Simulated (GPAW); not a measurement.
# Nb (Im-3m) in GPAW: a series of runs

The runs below take Nb through relaxation of cell and atoms, with PBEsol.

All numbers are computed with GPAW 26.7.0; they aren't measurements. Logs are shortened: lines on timing, memory, paths and dates and some standing lists are left out, and cuts for length are marked. The log counts tension as positive stress, the text compression.

## (1) The crystal as given

It takes space group Im-3m (No. 229, cubic). The conventional cell has a = 3.328 Å, b = 3.328 Å, c = 3.328 Å, α = 90.00°, β = 90.00°, γ = 90.00°. Nb (site symmetry m-3m) is surrounded by 8 Nb at 2.88 Å.

## (2) Relaxation of cell and atoms, PBEsol

run.py

```python
from ase import Atoms
from ase.filters import FrechetCellFilter
from ase.io import write
from ase.optimize import BFGS
from gpaw import GPAW, PW, setup_paths

setup_paths.insert(0, '.')

atoms = Atoms(['Nb'],
              cell=[[-1.66395, 1.66395, 1.66395],
                    [1.66395, -1.66395, 1.66395],
                    [1.66395, 1.66395, -1.66395]],
              scaled_positions=[[0.0, 0.0, 0.0]],
              pbc=True)

calc = GPAW(mode=PW(600),
            xc='PBEsol',
            kpts={'size': (11, 11, 11), 'gamma': True},
            occupations={'name': 'fermi-dirac', 'width': 0.05},
            nbands=15,
            convergence={'density': 1e-05, 'forces': 0.0001},
            maxiter=150,
            txt='gpaw.txt')
atoms.calc = calc
opt = BFGS(FrechetCellFilter(atoms), trajectory='relax.traj', logfile='-')
done = opt.run(fmax=0.02, steps=60)
calc.write('gs.gpw')
write('result.traj', atoms)
print('Converged:', done)
print('Cell:', atoms.cell.cellpar().round(4))
print('Volume:', round(atoms.get_volume(), 4))
print(atoms.get_scaled_positions().round(5))
```

Potentials or basis: PAW data sets generated in the run's folder for this functional, pw.

Run with:

```
$ gpaw-setup -f PBEsol Nb
$ OMP_NUM_THREADS=1 python run.py
```

gpaw.txt:

```text
__  _  _
 | _ |_)|_||  |
 |__||  | ||/\| - 26.7.0

Input parameters:
  mode=PW(ecut=600.0),
  convergence={'density': 1e-05, 'forces': 0.0001},
  kpts=MonkhorstPack(size=(11, 11, 11), gamma=True),
  maxiter=150,
  nbands=15,
  occupations=Occupations(name='fermi-dirac', width=0.05),
  xc=XC(name='PBEsol')

Diagonalizing LCAO Hamiltonian
Converting LCAO to pw mode

       Nb

Atoms  # Å, Bohr magnetons
|   | symbol |        x |        y |        z |    initial magnetic moments |
|---|--------|----------|----------|----------|-----------------------------|
| 0 |     Nb | 0.000000 | 0.000000 | 0.000000 | ( 0.0000,  0.0000,  0.0000) |

Unit cell  # Å
| periodic |         x |         y |         z |  lengths |     angles |
|----------|-----------|-----------|-----------|----------|------------|
|      yes | -1.663950 |  1.663950 |  1.663950 | 2.882046 | 109.471221 |
|      yes |  1.663950 | -1.663950 |  1.663950 | 2.882046 | 109.471221 |
|      yes |  1.663950 |  1.663950 | -1.663950 | 2.882046 | 109.471221 |

Number of symmetries: 48
Symmetry operations  # r_c * U_cc + t_c -> r_c
|    | kind |            matrix            |
|----|------|------------------------------|
|  0 |  σ   |  1, 1, 1,  0, 0,-1,  0,-1, 0 |
|  1 |  C4  |  1, 1, 1,  0, 0,-1, -1, 0, 0 |
|  2 |  C2  |  1, 1, 1,  0,-1, 0,  0, 0,-1 |
|  3 |  S6  |  1, 1, 1,  0,-1, 0, -1, 0, 0 |
|  4 |  S6  |  1, 1, 1, -1, 0, 0,  0, 0,-1 |
|  5 |  C4  |  1, 1, 1, -1, 0, 0,  0,-1, 0 |
|  6 |  E   |  1, 0, 0,  0, 1, 0,  0, 0, 1 |
|  7 |  σ   |  1, 0, 0,  0, 1, 0, -1,-1,-1 |
|  8 |  σ   |  1, 0, 0,  0, 0, 1,  0, 1, 0 |
|  9 |  C3  |  1, 0, 0,  0, 0, 1, -1,-1,-1 |
| 10 |  C3  |  1, 0, 0, -1,-1,-1,  0, 1, 0 |
| 11 |  σ   |  1, 0, 0, -1,-1,-1,  0, 0, 1 |
| 12 |  σ   |  0, 1, 0,  1, 0, 0,  0, 0, 1 |
| 13 |  C2  |  0, 1, 0,  1, 0, 0, -1,-1,-1 |
| 14 |  C3  |  0, 1, 0,  0, 0, 1,  1, 0, 0 |
| 15 |  S4  |  0, 1, 0,  0, 0, 1, -1,-1,-1 |
| 16 |  S4  |  0, 1, 0, -1,-1,-1,  1, 0, 0 |
| 17 |  C3  |  0, 1, 0, -1,-1,-1,  0, 0, 1 |
| 18 |  C3  |  0, 0, 1,  1, 0, 0,  0, 1, 0 |
| 19 |  S4  |  0, 0, 1,  1, 0, 0, -1,-1,-1 |
| 20 |  σ   |  0, 0, 1,  0, 1, 0,  1, 0, 0 |
| 21 |  C3  |  0, 0, 1,  0, 1, 0, -1,-1,-1 |
| 22 |  C2  |  0, 0, 1, -1,-1,-1,  1, 0, 0 |
| 23 |  S4  |  0, 0, 1, -1,-1,-1,  0, 1, 0 |
| 24 |  C4  |  0, 0,-1,  1, 1, 1,  0,-1, 0 |
| 25 |  σ   |  0, 0,-1,  1, 1, 1, -1, 0, 0 |
| 26 |  S6  |  0, 0,-1,  0,-1, 0,  1, 1, 1 |
| 27 |  C2  |  0, 0,-1,  0,-1, 0, -1, 0, 0 |
| 28 |  C4  |  0, 0,-1, -1, 0, 0,  1, 1, 1 |
[... 159 lines left out ...]
Fermi level: 10.851
Eigenvalues  # (at kpt = [0.000, 0.000, 0.000])
| band index |      eig [eV] | occ [0-2] |
|------------|---------------|-----------|
|          0 |       -43.426 |     2.000 |
|          1 |       -18.840 |     2.000 |
|          2 |       -18.840 |     2.000 |
|          3 |       -18.840 |     2.000 |
|          4 |         5.006 |     2.000 |
|          5 |        11.259 |     0.001 |
|          6 |        11.259 |     0.001 |
|          7 |        11.259 |     0.001 |
|          8 |        14.076 |     0.000 |
|          9 |        14.076 |     0.000 |
|         10 |        25.245 |     0.000 |
|         11 |        25.245 |     0.000 |
|         12 |        25.245 |     0.000 |
|        ... |               |           |
|         14 |        35.511 |     0.000 |

No gap
No difference between direct/indirect transitions

Stress tensor  # eV/Ang^3
|        x |         y |         z |
|----------|-----------|-----------|
| 0.052728 |  0.000000 |  0.000000 |
| 0.000000 |  0.052728 | -0.000000 |
| 0.000000 | -0.000000 |  0.052728 |

Forces  # eV/Ang
|       x |       y |        z |
|---------|---------|----------|
| 0.00000 | 0.00000 | -0.00000 |  # Nb   0

Interpolating wave functions to new cell

       Nb

Atoms  # Å, Bohr magnetons
|   | symbol |        x |        y |         z |    initial magnetic moments |
|---|--------|----------|----------|-----------|-----------------------------|
| 0 |     Nb | 0.000000 | 0.000000 | -0.000000 | ( 0.0000,  0.0000,  0.0000) |

Unit cell  # Å
| periodic |         x |         y |         z |  lengths |     angles |
|----------|-----------|-----------|-----------|----------|------------|
|      yes | -1.641012 |  1.641012 |  1.641012 | 2.842316 | 109.471221 |
|      yes |  1.641012 | -1.641012 |  1.641012 | 2.842316 | 109.471221 |
|      yes |  1.641012 |  1.641012 | -1.641012 | 2.842316 | 109.471221 |

Number of symmetries: 48
Symmetry operations  # r_c * U_cc + t_c -> r_c
|    | kind |            matrix            |
|----|------|------------------------------|
|  0 |  σ   |  1, 1, 1,  0, 0,-1,  0,-1, 0 |
|  1 |  C4  |  1, 1, 1,  0, 0,-1, -1, 0, 0 |
|  2 |  C2  |  1, 1, 1,  0,-1, 0,  0, 0,-1 |
|  3 |  S6  |  1, 1, 1,  0,-1, 0, -1, 0, 0 |
|  4 |  S6  |  1, 1, 1, -1, 0, 0,  0, 0,-1 |
|  5 |  C4  |  1, 1, 1, -1, 0, 0,  0,-1, 0 |
|  6 |  E   |  1, 0, 0,  0, 1, 0,  0, 0, 1 |
|  7 |  σ   |  1, 0, 0,  0, 1, 0, -1,-1,-1 |
|  8 |  σ   |  1, 0, 0,  0, 0, 1,  0, 1, 0 |
|  9 |  C3  |  1, 0, 0,  0, 0, 1, -1,-1,-1 |
| 10 |  C3  |  1, 0, 0, -1,-1,-1,  0, 1, 0 |
| 11 |  σ   |  1, 0, 0, -1,-1,-1,  0, 0, 1 |
| 12 |  σ   |  0, 1, 0,  1, 0, 0,  0, 0, 1 |
| 13 |  C2  |  0, 1, 0,  1, 0, 0, -1,-1,-1 |
| 14 |  C3  |  0, 1, 0,  0, 0, 1,  1, 0, 0 |
| 15 |  S4  |  0, 1, 0,  0, 0, 1, -1,-1,-1 |
| 16 |  S4  |  0, 1, 0, -1,-1,-1,  1, 0, 0 |
| 17 |  C3  |  0, 1, 0, -1,-1,-1,  0, 0, 1 |
| 18 |  C3  |  0, 0, 1,  1, 0, 0,  0, 1, 0 |
| 19 |  S4  |  0, 0, 1,  1, 0, 0, -1,-1,-1 |
| 20 |  σ   |  0, 0, 1,  0, 1, 0,  1, 0, 0 |
| 21 |  C3  |  0, 0, 1,  0, 1, 0, -1,-1,-1 |
| 22 |  C2  |  0, 0, 1, -1,-1,-1,  1, 0, 0 |
| 23 |  S4  |  0, 0, 1, -1,-1,-1,  0, 1, 0 |
| 24 |  C4  |  0, 0,-1,  1, 1, 1,  0,-1, 0 |
| 25 |  σ   |  0, 0,-1,  1, 1, 1, -1, 0, 0 |
| 26 |  S6  |  0, 0,-1,  0,-1, 0,  1, 1, 1 |
| 27 |  C2  |  0, 0,-1,  0,-1, 0, -1, 0, 0 |
| 28 |  C4  |  0, 0,-1, -1, 0, 0,  1, 1, 1 |
[... 159 lines left out ...]
Fermi level: 11.434
Eigenvalues  # (at kpt = [0.000, 0.000, 0.000])
| band index |      eig [eV] | occ [0-2] |
|------------|---------------|-----------|
|          0 |       -42.780 |     2.000 |
|          1 |       -18.106 |     2.000 |
|          2 |       -18.106 |     2.000 |
|          3 |       -18.106 |     2.000 |
|          4 |         5.521 |     2.000 |
|          5 |        11.837 |     0.001 |
|          6 |        11.837 |     0.001 |
|          7 |        11.837 |     0.001 |
|          8 |        14.791 |     0.000 |
|          9 |        14.791 |     0.000 |
|         10 |        25.964 |     0.000 |
|         11 |        25.964 |     0.000 |
|         12 |        25.964 |     0.000 |
|        ... |               |           |
|         14 |        36.725 |     0.000 |

No gap
No difference between direct/indirect transitions

Stress tensor  # eV/Ang^3
|         x |         y |        z |
|-----------|-----------|----------|
|  0.010050 | -0.000000 | 0.000000 |
| -0.000000 |  0.010050 | 0.000000 |
|  0.000000 |  0.000000 | 0.010050 |

Forces  # eV/Ang
|        x |       y |        z |
|----------|---------|----------|
| -0.00000 | 0.00000 | -0.00000 |  # Nb   0

Interpolating wave functions to new cell

       Nb

Atoms  # Å, Bohr magnetons
|   | symbol |        x |         y |         z |    initial magnetic moments |
|---|--------|----------|-----------|-----------|-----------------------------|
| 0 |     Nb | 0.000000 | -0.000000 | -0.000000 | ( 0.0000,  0.0000,  0.0000) |

Unit cell  # Å
| periodic |         x |         y |         z |  lengths |     angles |
|----------|-----------|-----------|-----------|----------|------------|
|      yes | -1.635923 |  1.635923 |  1.635923 | 2.833502 | 109.471221 |
|      yes |  1.635923 | -1.635923 |  1.635923 | 2.833502 | 109.471221 |
|      yes |  1.635923 |  1.635923 | -1.635923 | 2.833502 | 109.471221 |

Number of symmetries: 48
Symmetry operations  # r_c * U_cc + t_c -> r_c
|    | kind |            matrix            |
|----|------|------------------------------|
|  0 |  σ   |  1, 1, 1,  0, 0,-1,  0,-1, 0 |
|  1 |  C4  |  1, 1, 1,  0, 0,-1, -1, 0, 0 |
|  2 |  C2  |  1, 1, 1,  0,-1, 0,  0, 0,-1 |
|  3 |  S6  |  1, 1, 1,  0,-1, 0, -1, 0, 0 |
|  4 |  S6  |  1, 1, 1, -1, 0, 0,  0, 0,-1 |
|  5 |  C4  |  1, 1, 1, -1, 0, 0,  0,-1, 0 |
|  6 |  E   |  1, 0, 0,  0, 1, 0,  0, 0, 1 |
|  7 |  σ   |  1, 0, 0,  0, 1, 0, -1,-1,-1 |
|  8 |  σ   |  1, 0, 0,  0, 0, 1,  0, 1, 0 |
|  9 |  C3  |  1, 0, 0,  0, 0, 1, -1,-1,-1 |
| 10 |  C3  |  1, 0, 0, -1,-1,-1,  0, 1, 0 |
| 11 |  σ   |  1, 0, 0, -1,-1,-1,  0, 0, 1 |
| 12 |  σ   |  0, 1, 0,  1, 0, 0,  0, 0, 1 |
| 13 |  C2  |  0, 1, 0,  1, 0, 0, -1,-1,-1 |
| 14 |  C3  |  0, 1, 0,  0, 0, 1,  1, 0, 0 |
| 15 |  S4  |  0, 1, 0,  0, 0, 1, -1,-1,-1 |
| 16 |  S4  |  0, 1, 0, -1,-1,-1,  1, 0, 0 |
| 17 |  C3  |  0, 1, 0, -1,-1,-1,  0, 0, 1 |
| 18 |  C3  |  0, 0, 1,  1, 0, 0,  0, 1, 0 |
| 19 |  S4  |  0, 0, 1,  1, 0, 0, -1,-1,-1 |
| 20 |  σ   |  0, 0, 1,  0, 1, 0,  1, 0, 0 |
| 21 |  C3  |  0, 0, 1,  0, 1, 0, -1,-1,-1 |
| 22 |  C2  |  0, 0, 1, -1,-1,-1,  1, 0, 0 |
| 23 |  S4  |  0, 0, 1, -1,-1,-1,  0, 1, 0 |
| 24 |  C4  |  0, 0,-1,  1, 1, 1,  0,-1, 0 |
| 25 |  σ   |  0, 0,-1,  1, 1, 1, -1, 0, 0 |
| 26 |  S6  |  0, 0,-1,  0,-1, 0,  1, 1, 1 |
| 27 |  C2  |  0, 0,-1,  0,-1, 0, -1, 0, 0 |
| 28 |  C4  |  0, 0,-1, -1, 0, 0,  1, 1, 1 |
[... 158 lines left out ...]
Fermi level: 11.569
Eigenvalues  # (at kpt = [0.000, 0.000, 0.000])
| band index |      eig [eV] | occ [0-2] |
|------------|---------------|-----------|
|          0 |       -42.633 |     2.000 |
|          1 |       -17.938 |     2.000 |
|          2 |       -17.938 |     2.000 |
|          3 |       -17.938 |     2.000 |
|          4 |         5.641 |     2.000 |
|          5 |        11.969 |     0.001 |
|          6 |        11.969 |     0.001 |
|          7 |        11.969 |     0.001 |
|          8 |        14.954 |     0.000 |
|          9 |        14.954 |     0.000 |
|         10 |        26.128 |     0.000 |
|         11 |        26.128 |     0.000 |
|         12 |        26.128 |     0.000 |
|        ... |               |           |
|         14 |        37.002 |     0.000 |

No gap
No difference between direct/indirect transitions

Stress tensor  # eV/Ang^3
|         x |         y |         z |
|-----------|-----------|-----------|
| -0.000253 | -0.000000 |  0.000000 |
| -0.000000 | -0.000253 |  0.000000 |
|  0.000000 |  0.000000 | -0.000253 |

Forces  # eV/Ang
|        x |        y |       z |
|----------|----------|---------|
| -0.00000 | -0.00000 | 0.00000 |  # Nb   0

# Writing to gs.gpw (mode='')
```

Run time: 44 s. Hardware: 1 thread of Intel Xeon Platinum 8375C at 2.90GHz (Ice Lake), shared host; peak memory 0.16 GiB.

Results:

| Item | Value |
| --- | --- |
| Free energy | -11.0822 eV |
| Relaxed volume | 17.51 Å³/atom |
| Relaxed cell | a = 2.834 Å, b = 2.834 Å, c = 2.834 Å, α = 109.47°, β = 109.47°, γ = 109.47° |
| Space group after relaxing (to 0.05 Å) | Im-3m (No. 229) |
| Energy gained by relaxing | 24.0 meV/atom |
| Ionic steps | 3 |
| Pressure after relaxing | 0.0 GPa |
| Band gap on the k mesh | none (metal or under the smearing width) |

The path:
```csv
step,energy change (eV),largest force (eV/Å),pressure (GPa),volume (Å³)
1,0.0000,0.0000,-8.45,18.43
2,-0.0234,0.0000,-1.61,17.68
3,-0.0240,0.0000,0.04,17.51
```

Final structure:
```xyz
1
Lattice="-1.6359 1.6359 1.6359 1.6359 -1.6359 1.6359 1.6359 1.6359 -1.6359" Properties=species:S:1:pos:R:3 pbc="T T T"
Nb    0.0000    0.0000    0.0000
```

Caveat: the real-space grid changes only in steps as the cell moves.

## (3) Relaxation of cell and atoms, PBEsol, target pressure 2 GPa, at which the enthalpy is minimised

run.py: that of step 2 with these lines changed.

```diff
@@ -4,2 +4,3 @@
 from ase.optimize import BFGS
+from ase.units import GPa
 from gpaw import GPAW, PW, setup_paths
@@ -24,3 +25,3 @@
 atoms.calc = calc
-opt = BFGS(FrechetCellFilter(atoms), trajectory='relax.traj', logfile='-')
+opt = BFGS(FrechetCellFilter(atoms, scalar_pressure=2 * GPa), trajectory='relax.traj', logfile='-')
 done = opt.run(fmax=0.02, steps=60)
```

Potentials or basis: PAW data sets generated in the run's folder for this functional, pw.

Run with:

```
$ gpaw-setup -f PBEsol Nb
$ OMP_NUM_THREADS=1 python run.py
```

gpaw.txt:

```text
__  _  _
 | _ |_)|_||  |
 |__||  | ||/\| - 26.7.0

Input parameters:
  mode=PW(ecut=600.0),
  convergence={'density': 1e-05, 'forces': 0.0001},
  kpts=MonkhorstPack(size=(11, 11, 11), gamma=True),
  maxiter=150,
  nbands=15,
  occupations=Occupations(name='fermi-dirac', width=0.05),
  xc=XC(name='PBEsol')

Diagonalizing LCAO Hamiltonian
Converting LCAO to pw mode

       Nb

Atoms  # Å, Bohr magnetons
|   | symbol |        x |        y |        z |    initial magnetic moments |
|---|--------|----------|----------|----------|-----------------------------|
| 0 |     Nb | 0.000000 | 0.000000 | 0.000000 | ( 0.0000,  0.0000,  0.0000) |

Unit cell  # Å
| periodic |         x |         y |         z |  lengths |     angles |
|----------|-----------|-----------|-----------|----------|------------|
|      yes | -1.663950 |  1.663950 |  1.663950 | 2.882046 | 109.471221 |
|      yes |  1.663950 | -1.663950 |  1.663950 | 2.882046 | 109.471221 |
|      yes |  1.663950 |  1.663950 | -1.663950 | 2.882046 | 109.471221 |
[... 213 lines left out ...]
No gap
No difference between direct/indirect transitions

Stress tensor  # eV/Ang^3
|        x |         y |         z |
|----------|-----------|-----------|
| 0.052728 |  0.000000 |  0.000000 |
| 0.000000 |  0.052728 | -0.000000 |
| 0.000000 | -0.000000 |  0.052728 |

Forces  # eV/Ang
|        x |        y |       z |
|----------|----------|---------|
| -0.00000 | -0.00000 | 0.00000 |  # Nb   0

Interpolating wave functions to new cell

       Nb

Atoms  # Å, Bohr magnetons
|   | symbol |         x |         y |        z |    initial magnetic moments |
|---|--------|-----------|-----------|----------|-----------------------------|
| 0 |     Nb | -0.000000 | -0.000000 | 0.000000 | ( 0.0000,  0.0000,  0.0000) |

Unit cell  # Å
| periodic |         x |         y |         z |  lengths |     angles |
|----------|-----------|-----------|-----------|----------|------------|
|      yes | -1.635628 |  1.635628 |  1.635628 | 2.832991 | 109.471221 |
|      yes |  1.635628 | -1.635628 |  1.635628 | 2.832991 | 109.471221 |
|      yes |  1.635628 |  1.635628 | -1.635628 | 2.832991 | 109.471221 |
[... 213 lines left out ...]
No gap
No difference between direct/indirect transitions

Stress tensor  # eV/Ang^3
|         x |         y |         z |
|-----------|-----------|-----------|
| -0.000861 |  0.000000 | -0.000000 |
|  0.000000 | -0.000861 |  0.000000 |
| -0.000000 |  0.000000 | -0.000861 |

Forces  # eV/Ang
|       x |       y |       z |
|---------|---------|---------|
| 0.00000 | 0.00000 | 0.00000 |  # Nb   0

Interpolating wave functions to new cell

       Nb

Atoms  # Å, Bohr magnetons
|   | symbol |        x |         y |         z |    initial magnetic moments |
|---|--------|----------|-----------|-----------|-----------------------------|
| 0 |     Nb | 0.000000 | -0.000000 | -0.000000 | ( 0.0000,  0.0000,  0.0000) |

Unit cell  # Å
| periodic |         x |         y |         z |  lengths |     angles |
|----------|-----------|-----------|-----------|----------|------------|
|      yes | -1.629916 |  1.629916 |  1.629916 | 2.823098 | 109.471221 |
|      yes |  1.629916 | -1.629916 |  1.629916 | 2.823098 | 109.471221 |
|      yes |  1.629916 |  1.629916 | -1.629916 | 2.823098 | 109.471221 |
[... 212 lines left out ...]
No gap
No difference between direct/indirect transitions

Stress tensor  # eV/Ang^3
|         x |         y |         z |
|-----------|-----------|-----------|
| -0.012812 | -0.000000 | -0.000000 |
| -0.000000 | -0.012812 | -0.000000 |
| -0.000000 | -0.000000 | -0.012812 |

Forces  # eV/Ang
|        x |       y |       z |
|----------|---------|---------|
| -0.00000 | 0.00000 | 0.00000 |  # Nb   0

# Writing to gs.gpw (mode='')
```

Run time: 43 s. Hardware: 1 thread of Intel Xeon Platinum 8375C at 2.90GHz (Ice Lake), shared host; peak memory 0.15 GiB.

Results:

| Quantity | Value |
| --- | --- |
| Free energy | -11.0809 eV |
| Relaxed volume | 17.32 Å³/atom |
| Relaxed cell | a = 2.823 Å, b = 2.823 Å, c = 2.823 Å, α = 109.47°, β = 109.47°, γ = 109.47° |
| Space group after relaxing (to 0.05 Å) | Im-3m (No. 229) |
| Energy change on relaxing (the enthalpy is what falls) | -22.6 meV/atom |
| Ionic steps | 3 |
| Pressure after relaxing | 2.1 GPa |
| Band gap on the k mesh | none (metal or under the smearing width) |

Step by step:
```
step  energy change (eV)  largest force (eV/Å)  pressure (GPa)  volume (Å³)
   1              0.0000                0.0000           -8.45        18.43
   2             -0.0240                0.0000            0.14        17.50
   3             -0.0226                0.0000            2.05        17.32
```

Final structure:
```xyz
1
Lattice="-1.6299 1.6299 1.6299 1.6299 -1.6299 1.6299 1.6299 1.6299 -1.6299" Properties=species:S:1:pos:R:3 pbc="T T T"
Nb    0.0000    0.0000    0.0000
```

Caveat: the real-space grid changes only in steps as the cell moves.
